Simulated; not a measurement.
The system is LaTe.

```
CELL_PARAMETERS angstrom
0.00000 3.21800 3.21800
3.21800 0.00000 3.21800
3.21800 3.21800 0.00000
ATOMIC_POSITIONS crystal
La 0.00000 0.00000 0.00000
Te 0.50000 0.50000 0.50000
```

Base run:

- Program: an electronic-structure code
- Functional: PBEsol
- Potentials or basis: built-in PAW
- Cutoff: 420 eV
- Density cutoff: 1680 eV
- k mesh: 5 × 5 × 5
- Occupations: fermi-dirac, width 0.05 eV
- Spin: spin-orbit coupling, no magnetisation

Its results: band gap on the k mesh none (metal or under the smearing width); pressure -1.3 GPa.

Task: After a change of settings the same cell gave: band gap on the k mesh none (metal or under the smearing width); pressure 1.6 GPa. Which change was it?
A. k mesh from 5 × 5 × 5 to 7 × 7 × 7; spin from spin-orbit coupling, no magnetisation to no spin polarisation; potential files from those of the base run to others of the same set
B. functional from PBEsol to LDA
C. functional from PBEsol to r2SCAN; cutoff from 420 eV to 500 eV; density cutoff from 1680 eV to 2000 eV

Result: C.

Caveats: the PAW data sets come from PBE, with cores solved anew for the run's functional, which leaves a small shift of forces and pressure; the magnetic or orbital state may not be the lowest (some runs).

Not every run made on this cell is shown here.

Cost: 6 timed runs behind this (inputs of 2 atoms) took 2.6 to 96 s of wall time each (median 47 s), on 1 to 2 threads of various Arm Neoverse and Intel Xeon processors. Of these: PBEsol band structure, 2.6 s on 2 threads; r2SCAN band structure with spin-orbit coupling, 74 s on 2 threads. Each time covers all that its run computed. The hosts were shared with other jobs. The program was a development build.
